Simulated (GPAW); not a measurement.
The system is ZrS.

```
CELL_PARAMETERS angstrom
0.00000 2.62500 2.62500
2.62500 0.00000 2.62500
2.62500 2.62500 0.00000
ATOMIC_POSITIONS crystal
Zr 0.00000 0.00000 0.00000
S 0.50000 0.50000 0.50000
```

```yaml
Program: GPAW 26.7.0
Task: relaxation of cell and atoms
Functional: BLYP
Potentials_or_basis: PAW data sets generated in the run's folder for this functional
Cutoff: 600 eV
Basis: pw
k_mesh: 9 × 9 × 9
Occupations: fermi-dirac, width 0.05 eV
Spin: no spin polarisation
```

At the start: pressure 4.5 GPa; volume 18.09 Å³/atom.

Q: Where does the relaxation end?

A: Over 3 steps the energy falls by 9.7 meV/atom and the volume is 18.74 Å³/atom (+3.6 %); space group Fm-3m (No. 225, to 0.05 Å).

Step by step:
```csv
step,energy change (eV),largest force (eV/Å),pressure (GPa),volume (Å³)
1,0.0000,0.0000,4.55,36.18
2,-0.0100,0.0000,3.09,36.58
3,-0.0195,0.0000,0.13,37.47
```

Final structure:
```cif
data_structure
_symmetry_space_group_name_H-M 'P 1'
_symmetry_Int_Tables_number 1
_cell_length_a 3.7561
_cell_length_b 3.7561
_cell_length_c 3.7561
_cell_angle_alpha 60.000
_cell_angle_beta 60.000
_cell_angle_gamma 60.000
_cell_volume 37.47
loop_
_atom_site_label
_atom_site_type_symbol
_atom_site_fract_x
_atom_site_fract_y
_atom_site_fract_z
_atom_site_occupancy
Zr1 Zr 0.00000 0.00000 0.00000 1
S1 S 0.50000 0.50000 0.50000 1
```

Caveat: the real-space grid changes only in steps as the cell moves.

Cost: the BLYP cell relaxation behind this (2 atoms in its input) needed 27 s of wall time on one thread of Intel Xeon 6975P-C (Granite Rapids). The host was shared with other jobs, which can slow a run.
